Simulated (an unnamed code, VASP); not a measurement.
# MgSe: VASP beside the unnamed code

File INCAR:

```
PREC     = Accurate       # precision mode
ENCUT    = 520            # plane-wave cutoff, eV
EDIFF    = 1E-7           # SCF threshold, eV
ISMEAR   = -1             # smearing method
SIGMA    = 0.01           # smearing width, eV
LREAL    = F              # projectors in reciprocal space
LASPH    = T              # aspherical terms in the spheres
NELM     = 100            # most SCF steps
ALGO     = Normal         # electronic algorithm
ISIF     = 2              # what is computed and relaxed
LWAVE    = F              # write WAVECAR
LCHARG   = F              # write CHGCAR
GGA      = PE             # functional
NBANDS   = 16             # bands
```

KPOINTS

```
regular mesh
0
Gamma
  7 7 4
```

Contents of POSCAR:

```
MgSe
1.0
    4.2214672133      0.0000000000      0.0000000000
   -2.1107336067      3.6558978480      0.0000000000
    0.0000000000      0.0000000000      6.8167178300
Mg Se
2 2
Direct
    0.6666666667      0.3333333333      0.4983122400
    0.3333333333      0.6666666667      0.9983122400
    0.6666666667      0.3333333333      0.8766877600
    0.3333333333      0.6666666667      0.3766877600
```

Input for the unnamed code:

```yaml
crystal:
  lattice:
    - [4.2214672133, 0.0, 0.0]
    - [-2.1107336067, 3.655897848, 0.0]
    - [0.0, 0.0, 6.81671783]
  atoms:
    - { symbol: Mg, position: [0.6666666667, 0.3333333333, 0.49831224] }
    - { symbol: Mg, position: [0.3333333333, 0.6666666667, 0.99831224] }
    - { symbol: Se, position: [0.6666666667, 0.3333333333, 0.87668776] }
    - { symbol: Se, position: [0.3333333333, 0.6666666667, 0.37668776] }
kpoints:
  mp_grid: { grid: [7, 7, 4] }
  band_path:
    path:
      - [0.0, 0.0, 0.0]
      - [0.5, 0.0, 0.0]
      - [0.3333333333, 0.3333333333, 0.0]
      - [0.0, 0.0, 0.0]
      - [0.0, 0.0, 0.5]
      - [0.5, 0.0, 0.5]
      - [0.3333333333, 0.3333333333, 0.5]
      - [0.0, 0.0, 0.5]
      - [0.5, 0.0, 0.5]
    npoints: 14
scf:
  occupations: { method: fermi_dirac, width: 0.01 }
hamiltonian:
  xc: pbe
  pseudopotentials: { kind: all_electron, lapw: { basis_error: 0.0005 } }
output:
  forces: true
  stress: true
  eigenvalues: true
  populations: true
  dos: { projected: true, de: 0.2, e_range: [-14, 8] }
```

The cell comes from a database or a generator and needn't be the stable form of this composition.

Alike in both runs: task single point; functional PBE; k mesh 7 × 7 × 4; occupations fermi-dirac, width 0.01 eV; no spin polarisation.

```csv
,VASP,unnamed code
version,VASP 6.6.1,unnamed code
potentials or method,"VASP PAW PBE potentials, release 64 (Mg, Se)","all-electron LAPW, scalar-relativistic"
plane-wave cutoff (eV),520,see its input
```

```csv
,VASP,unnamed code,unnamed code less VASP
gap on the k mesh at the Fermi level (eV),2.66,2.66,+0.003
pressure (GPa),1.1,1.1,+0.06
rms of the force components (eV/Å),0.006,0.006,+0.0003
```

Atom by atom the forces differ by 0.000 eV/Å (rms over components). The unnamed code ran all-electron here, so the differences hold the error of VASP's frozen core and of both bases.

Expect the measured gap to be larger: semilocal functionals such as PBE lack the derivative discontinuity.

Run times:

|  | VASP | unnamed code |
| --- | --- | --- |
| wall time | not given | 73 s |
| run on | 1 core | 1 thread |
| processor | Intel Xeon Platinum 8375C (Ice Lake) | Arm Neoverse V1 |
| launch command | `mpirun -np 1 vasp_std > vasp.out` | `dft run input.yaml --threads 1 --pin off --max-ram 4096MiB --backend cpu --events-out ev --progress --plain --runs-dir out` |

Each time is that of a single run on a shared host, so it is rough. A time includes anything else that the run computed. The unnamed code was a development build. These times show the scale of the cost.
